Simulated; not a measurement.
**BP with Mn replacing B, one structure, two calculations**

Cell: a supercell of BP (zinc blende type, F-43m) built from a COD entry, with the ions relaxed around the defect (PBE).

```
CELL_PARAMETERS angstrom
0.00000 6.80700 6.80700
6.80700 0.00000 6.80700
6.80700 6.80700 0.00000
ATOMIC_POSITIONS crystal
Mn 0.00025 0.00025 0.99975
B 0.00042 0.00042 0.33539
B 0.00042 0.00042 0.66378
B 0.00041 0.33570 0.00011
B 0.00037 0.33343 0.33310
B 0.00041 0.33570 0.66378
B 0.00042 0.66414 0.00010
B 0.00042 0.66414 0.33534
B 0.00105 0.66652 0.66621
B 0.33570 0.00041 0.00011
B 0.33343 0.00037 0.33310
B 0.33570 0.00041 0.66378
B 0.33342 0.33342 0.00006
B 0.33342 0.33342 0.33310
B 0.33337 0.33337 0.66663
B 0.33567 0.66413 0.00010
B 0.33337 0.66694 0.33306
B 0.33337 0.66694 0.66663
B 0.66414 0.00042 0.00010
B 0.66414 0.00042 0.33534
B 0.66652 0.00105 0.66621
B 0.66413 0.33567 0.00010
B 0.66694 0.33337 0.33306
B 0.66694 0.33337 0.66663
B 0.66652 0.66652 0.00074
B 0.66694 0.66694 0.33306
B 0.66652 0.66652 0.66621
P 0.08901 0.08901 0.08871
P 0.08318 0.08318 0.41682
P 0.08901 0.08901 0.73326
P 0.08318 0.41716 0.08286
P 0.08318 0.41716 0.41680
P 0.08342 0.41614 0.75022
P 0.08896 0.73375 0.08865
P 0.08342 0.75053 0.41584
P 0.08342 0.75053 0.75021
P 0.41716 0.08318 0.08286
P 0.41716 0.08318 0.41680
P 0.41614 0.08342 0.75022
P 0.41715 0.41715 0.08285
P 0.41678 0.41678 0.41647
P 0.41678 0.41678 0.74998
P 0.41615 0.75053 0.08311
P 0.41678 0.75029 0.41647
P 0.41615 0.75053 0.75021
P 0.73375 0.08896 0.08865
P 0.75053 0.08342 0.41584
P 0.75053 0.08342 0.75021
P 0.75053 0.41615 0.08311
P 0.75029 0.41678 0.41647
P 0.75053 0.41615 0.75021
P 0.75053 0.75053 0.08311
P 0.75053 0.75053 0.41583
P 0.75016 0.75016 0.74984
```

Atom numbers follow the list; atoms alike are taken as one site, whose name carries the number of the first.

First run. The numbers come from a DFT calculation (PBE, plane waves and PAW, scalar-relativistic, collinear spin, 420 eV cutoff, Γ-centred 3×3×3 k-points, Fermi–Dirac smearing 0.01 eV, cell charge -1). Start moments as typed (μB): 5 on each Mn, none on the rest.

| site | atom | V_zz (10²¹ V/m²) | η | m (μB) |
| --- | --- | --- | --- | --- |
| Mn | 1 | -0.033 | 0.97 | 0.41 |
| B2 | 2 | -0.11 | 0.94 | 0.00 |
| B5 | 5 | 0.023 | 0.01 | 0.00 |
| B7 | 7 | -0.11 | 0.93 | 0.00 |
| P28 | 28 | -5.45 | 0.00 | 0.00 |
| P29 | 29 | 0.60 | 0.11 | 0.01 |
| P31 | 31 | 0.60 | 0.11 | 0.00 |
| P33 | 33 | -0.16 | 0.73 | 0.00 |
| P34 | 34 | -5.44 | 0.00 | 0.00 |
| P43 | 43 | -0.16 | 0.74 | 0.00 |
| P35 | 35 | -0.16 | 0.73 | 0.00 |
| P40 | 40 | 0.60 | 0.11 | 0.00 |
| P41 | 41 | -0.079 | 0.00 | 0.00 |
| P52 | 52 | -0.16 | 0.74 | 0.00 |

Second run. The same atoms and settings, except that the functional is r2SCAN and the cutoff is 500 eV.

Question: What does the second run give?

Answer: 

```tsv
site	atom	V_zz	η	change of V_zz	m (μB)
Mn	1	-0.094	0.99	-0.06	0.56
B2	2	-0.12	0.91	-0.01	0.00
B5	5	0.027	0.00	0.00	0.00
B7	7	-0.12	0.90	-0.01	0.00
P28	28	-6.01	0.00	-0.56	-0.01
P29	29	0.65	0.05	+0.05	0.00
P31	31	0.65	0.05	+0.05	0.00
P33	33	0.17	0.81	–	0.00
P34	34	-5.98	0.00	-0.54	-0.01
P43	43	0.17	0.81	–	0.00
P35	35	0.17	0.80	–	0.00
P40	40	0.64	0.05	+0.04	0.00
P41	41	-0.090	0.01	-0.01	0.00
P52	52	0.17	0.80	–	0.00
```

The largest change of V_zz along a kept axis is on P28, from -5.45 to -6.01. In per cent, |V_zz| changes by +10 on P (all sites that start above 2). On P52, P35, P43, P33 the largest principal value lies along another axis in the second run, so the two V_zz can't be compared directly. The table leaves out 3 of the 17 sites, with |V_zz| up to 0.06; their tensors move by 0.01 at most along any direction. The statements above cover all sites. The absolute magnetisation of the cell goes from 1.0 to 1.2 μB.

The defect repeats with the cell of 54 atoms, so it feels its images: sites between two images don't show the values beside a lone defect, and zeros or small values of η there can come from the images' arrangement. A uniform background compensates the cell's charge. The defect cell has no gap above 0.1 eV on its mesh, so the values can hang on the smearing and the k-mesh. The run lost most of its start moments on Mn; a state with other moments may lie lower.
For the first run: The centre was started off its lattice site, so that it could distort.
For the second run: The program didn't check the stability of this electronic state in full, so a lower one may lie near.

Of two timed runs behind this (inputs of 54 atoms), the shorter took 7.7 min of wall time and the longer 24 min, on 4 threads of Arm Neoverse V2. Launch command: `dft run input.yaml --threads 4 --pin off --max-ram 8192MiB --backend cpu --events-out ev --progress --plain --runs-dir out`. The hosts were shared, so the times are rough. The program was a development build.
